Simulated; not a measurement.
**How far is PAW off for CdAg?**

```yaml
crystal:
  lattice:
    - [3.35272, 0.00000, 0.00000]
    - [0.00000, 3.35272, 0.00000]
    - [0.00000, 0.00000, 3.35272]
  atoms:
    - { symbol: Cd, position: [0.50000, 0.50000, 0.50000] }
    - { symbol: Ag, position: [0.00000, 0.00000, 0.00000] }
```

Atom numbers follow the list: Cd1, Ag2.

Structure from Materials Project entry mp-2642 (possibly hypothetical), not relaxed further.

Methods: DFT, LDA, PAW with the program's default frozen-core files, scalar-relativistic; DFT, LDA, all-electron LAPW, scalar-relativistic.

For PAW: a Γ-centred 11×11×11 k mesh, Fermi–Dirac smearing of 0.05 eV, cutoff 420 eV, no spin polarisation; the PAW files were made with PBE, and the program remakes their frozen cores for this functional. LAPW targets a basis error of 1 meV/atom. The runs share mesh, smearing and spin set-up. Plane-wave (PAW) pressures include the program's estimate of the Pulay term.

Stress and pressure are positive in compression.

Levels count from the Fermi level.

| quantity | PAW | LAPW |
| --- | --- | --- |
| pressure (GPa) | -7.36 | -7.36 |
| highest filled level at X (eV) | -2.790 | -2.790 |
| lowest empty level at X (eV) | 10.114 | 10.118 |
| highest filled level at Γ (eV) | -4.179 | -4.179 |
| lowest empty level at Γ (eV) | 4.946 | 4.941 |
| highest filled level at R (eV) | -3.906 | -3.907 |
| lowest empty level at R (eV) | 2.177 | 2.174 |

PAW's pressure differs from the LAPW value by about 0.01 GPa or less.

Cost: of two timed runs behind this (inputs of 2 atoms), the shorter took 8.3 s of wall time and the longer 29 s, on one thread of Arm Neoverse N1. Launch command: `dft run input.yaml --threads 1 --pin off --max-ram 2048MiB --backend cpu --events-out ev --progress --plain --runs-dir out`. The hosts were shared, and the program was a development build.
